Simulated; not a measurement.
Band structure of GdSF

```
Gd S F
1.0
     3.82970    0.00000    0.00000
     0.00000    3.82970    0.00000
     0.00000    0.00000    6.85290
Gd S F
2 2 2
Direct
  0.50000 0.00000 0.22950
  0.00000 0.50000 0.77050
  0.50000 0.00000 0.64500
  0.00000 0.50000 0.35500
  0.00000 0.00000 0.00000
  0.50000 0.50000 0.00000
```

Atom numbers follow the list: Gd1, Gd2, S3, S4, F5, F6.

The cell is COD entry 1525880, as deposited and not checked against the literature; nothing was relaxed.

Semilocal functionals without a Hubbard term describe localised f shells poorly; where the shell is localised, the real material differs.

Other magnetic orders may lie lower; this is the state that the run reached.

No spin–orbit coupling, which matters for the heavy atoms here.

Method: DFT, PBE, all-electron LAPW, scalar-relativistic.

Settings: a Γ-centred 7×7×4 k mesh, Fermi–Dirac smearing of 0.05 eV, basis error target 1 meV/atom, spin-polarised from start moments Gd1 7, Gd2 7 μB, ending with a cell moment of 14.00 μB.

Points in fractions of the reciprocal vectors of this cell: Γ (0, 0, 0), X (0, 0.5, 0), M (0.5, 0.5, 0), Z (0, 0, 0.5), R (0, 0.5, 0.5), A (0.5, 0.5, 0.5). The path joins them by straight lines in the order Γ–X–M–Γ–Z–R–A–Z–X; legs that retrace an earlier one aren't tabulated. Energies are in eV from the top of the valence band.

(1) List the spin-up levels at M between -20 and 6.5 eV.

(2) List the spin-down levels at Z between -20 and 6.5 eV.

(3) List the spin-up levels at X between -20 and 6.5 eV.

(4) What is the band gap?

## Answers

(1) -11.31 (×2), -6.39 (×2), -5.50 (×2), -4.53 (×2), -3.82 (×2), -3.80 (×2), -3.79 (×2), -3.76 (×2), -3.73 (×2), -3.71 (×2), -3.52 (×2), -3.50 (×2), -1.78 (×2), -1.17 (×2), 4.71 (×2), 4.96 (×2), 6.12 (×2), 6.16 (×2), 6.23 (×2).

(2) -19.59, -19.45 (×2), -19.40 (×2), -19.08, -12.03, -11.05, -6.10 (×2), -5.91, -5.70, -4.54 (×2), -2.52, -1.63 (×2), -1.11, -0.39 (×2), 1.16, 1.38, 1.43, 1.44 (×2), 1.45 (×2), 1.53, 1.54 (×2), 1.61 (×2), 1.81 (×2), 2.40, 2.93, 4.68, 4.70, 4.98, 6.10, 6.37 (×2).

(3) -11.11 (×2), -6.02 (×2), -5.54 (×2), -5.44 (×2), -3.95 (×2), -3.83 (×4), -3.79 (×2), -3.76 (×2), -3.70 (×2), -3.67 (×2), -2.70 (×2), -1.79 (×2), -1.14 (×2), 3.59 (×2), 4.58 (×2), 4.62 (×2), 5.36 (×2).

(4) 1.09 eV, direct at Γ.

Run time: the run behind this (6 atoms in its input) took 1.7 min of wall time on 2 threads (processor not recorded). The program was a development build.
